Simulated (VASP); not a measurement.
Here is a VASP 6.6.1 calculation.

INCAR

```
PREC     = Accurate       # precision mode
ENCUT    = 350            # plane-wave cutoff, eV
EDIFF    = 1E-5           # SCF threshold, eV
ISMEAR   = 0              # smearing method
SIGMA    = 0.03           # smearing width, eV
LREAL    = Auto         
LASPH    = True           # aspherical terms in the spheres
NELM     = 120            # most SCF steps
ALGO     = Normal         # electronic algorithm
ISIF     = 2              # what is computed and relaxed
LWAVE    = False          # write WAVECAR
LCHARG   = False          # write CHGCAR
ISPIN    = 2              # spin polarisation
MAGMOM   = 1 0 0 0 0 0 0 0 0 0 0 0 0 0 0 0 0 0 0 0 0 0 0 0 # initial moments
LORBIT   = 11             # projections on sites
NUPDOWN  = 1              # fixed moment
LMAXMIX  = 4              # l up to which the mixer works
LDAU     = True           # DFT+U
LDAUTYPE = 2            
LDAUL    = 2 -1 -1        # shell
LDAUU    = 6 0 0          # U, eV
LDAUJ    = 0 0 0        
LDAUPRINT= 1            
GGA      = PS             # functional
ISYM     = 0            
KPAR     = 2
```

The input KPOINTS:

```
Automatic mesh
0
Gamma
  2 2 2
```

POSCAR

```
Ga11FeAs12                              
1.0
    0.0000000000      8.4805500000      8.4805500000
    5.6537000000      0.0000000000      5.6537000000
    5.6537000000      5.6537000000      0.0000000000
  Fe              Ga              As            
     1    11    12
Direct
     0.0001236770320163    0.0003210635346347    0.9988378040822601
     0.0017603047822878    0.0018455344778492    0.4972535483073330
     0.0021810446460228    0.4984009433385090    0.9991623853322161
     0.0012371421386822    0.4993053131147263    0.4969336992046691
     0.3307539490362756    0.0021169151136836    0.0007883389206927
     0.3304448791241477    0.0031605963798808    0.4993294760762892
     0.3304851968920463    0.5021364166484964    0.0000296182585594
     0.3317461266205118    0.5016549900408542    0.5000420415787065
     0.6679353996276496    0.0011554139548713    0.0003043659904625
     0.6662346969011008    0.0022054143060316    0.4969559938780672
     0.6662204826103773    0.4975882168917340    0.0004317322837460
     0.6668156055133927    0.5010414677311622    0.4983755028989655
     0.0806526472451462    0.1217615117209292    0.1204669939412466
     0.0811824939939171    0.1224454867727146    0.6341494794063460
     0.0811015710643681    0.6355982981264048    0.1201935855697000
     0.0823270443172201    0.6263678345045124    0.6238600760376336
     0.4173935061483693    0.1259014670373968    0.1231873652614964
     0.4160357137720279    0.1259054897589489    0.6246424009212885
     0.4160608750300048    0.6259994681651715    0.1241825330402930
     0.4168497159842656    0.6265957692447722    0.6234603227036738
     0.7573214060113430    0.1217899397606219    0.1211354150997574
     0.7508446448647668    0.1250704982423066    0.6238807239369918
     0.7512266002183133    0.6248550289537763    0.1224299060579724
     0.7505542764257335    0.6257239221800157    0.6239436912116519
```

Potentials or basis: VASP PAW PBE potentials, release 64 (Fe, Ga_d, As).

The run is started by

```bash
$ cat potpaw_PBE.64/Fe/POTCAR potpaw_PBE.64/Ga_d/POTCAR potpaw_PBE.64/As/POTCAR > POTCAR
$ mpirun -np 4 vasp_std > vasp.out
```

(1) What does it give for the pressure?

(2) Predict the largest force.

Results:

(1) -0.1 GPa.

(2) 0.280 eV/Å.

Caveat: the k mesh is coarse (spacing up to 0.48 Å⁻¹), so the values aren't converged; the cutoff is under 1.25 times the usual one of these potentials, so pressure, stress and relaxed cells hold a basis-set (Pulay) error; the PAW data sets were made with another functional, which shifts forces and pressure a little; the total moment is fixed, so each spin has its own Fermi level; the U is typed as a test and isn't derived for this compound.

Timing: the PBEsol+U single point behind this (24 atoms in its input) needed 7.6 min (wall time) on 4 MPI ranks of AMD EPYC 9R45 (Zen 5). The host was shared with other jobs, which can slow a run.
